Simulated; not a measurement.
GdBi (Fm-3m); volume scaled by 0.8.

```
CELL_PARAMETERS angstrom
0.00000 2.96519 2.96519
2.96519 0.00000 2.96519
2.96519 2.96519 0.00000
ATOMIC_POSITIONS crystal
Gd 0.00000 0.00000 0.00000
Bi 0.50000 0.50000 0.50000
```

The reference geometry is a structure from the Materials Project; nothing is relaxed.

Functional, mesh and filling: PBE, 9×9×9 k mesh, Fermi–Dirac smearing of 0.08 eV. AE-PAW is all-electron PAW on datasets made for the crystal. Site moments are integrated in spheres about the atoms. Start moments (μB): Gd1 7.

Iteration by iteration:

```json
{"iteration": "1", "Harris–Foulkes energy less the last (meV)": "0.886", "density residual (eV)": "5.6e-03", "M (μB)": "6.9545", "∫|m| (μB)": "7.0857"}
{"iteration": "2", "Harris–Foulkes energy less the last (meV)": "2.391", "density residual (eV)": "3.2e-03", "M (μB)": "6.9580", "∫|m| (μB)": "7.0911"}
{"iteration": "3", "Harris–Foulkes energy less the last (meV)": "-1.567", "density residual (eV)": "2.2e-04", "M (μB)": "6.9572", "∫|m| (μB)": "7.0868"}
{"iteration": "4", "Harris–Foulkes energy less the last (meV)": "-0.427", "density residual (eV)": "1.2e-03", "M (μB)": "6.9616", "∫|m| (μB)": "7.0956"}
{"iteration": "5", "Harris–Foulkes energy less the last (meV)": "0.004", "density residual (eV)": "1.5e-04", "M (μB)": "6.9601", "∫|m| (μB)": "7.0925"}
{"iteration": "6", "Harris–Foulkes energy less the last (meV)": "0.018", "density residual (eV)": "1.5e-05", "M (μB)": "6.9595", "∫|m| (μB)": "7.0914"}
{"iteration": "7", "Harris–Foulkes energy less the last (meV)": "0.003", "density residual (eV)": "6.1e-07", "M (μB)": "6.9593", "∫|m| (μB)": "7.0909"}
{"iteration": "8", "Harris–Foulkes energy less the last (meV)": "0.004", "density residual (eV)": "4.0e-07", "M (μB)": "6.9592", "∫|m| (μB)": "7.0907"}
{"iteration": "9", "Harris–Foulkes energy less the last (meV)": "0.004", "density residual (eV)": "1.9e-08", "M (μB)": "6.9592", "∫|m| (μB)": "7.0907"}
{"iteration": "10", "Harris–Foulkes energy less the last (meV)": "0.000", "density residual (eV)": "5.7e-10", "M (μB)": "6.9592", "∫|m| (μB)": "7.0907"}
{"iteration": "11", "Harris–Foulkes energy less the last (meV)": "0.000", "density residual (eV)": "1.8e-07", "M (μB)": "6.9592", "∫|m| (μB)": "7.0906"}
{"iteration": "12", "Harris–Foulkes energy less the last (meV)": "0.000", "density residual (eV)": "5.9e-10", "M (μB)": "6.9592", "∫|m| (μB)": "7.0907"}
```

Site moments (μB): Gd1 6.92, Bi2 -0.05. Cell moment 6.96 μB.

Without U a semilocal functional puts the f levels too near the Fermi level, which can change moments and the order of magnetic states; site and cell moments are spin moments. Spin–orbit coupling is left out although heavy atoms are present. With open f shells a run can end in a state that isn't the lowest. None of this fixes the real material's magnetic order: only patterns that fit the cell were computed, at zero temperature, with a functional that can overstate moments.

The run behind this (2 atoms in its input) took 22 s of wall time on one thread of Intel Xeon Platinum 8275CL (Skylake/Cascade Lake), with a peak memory of 0.74 GiB. The command was `dft run input.yaml --threads 1 --pin off --max-ram 3072MiB --backend cpu --events-out ev --progress --plain --runs-dir out`. The host was shared, and the program was a development build.
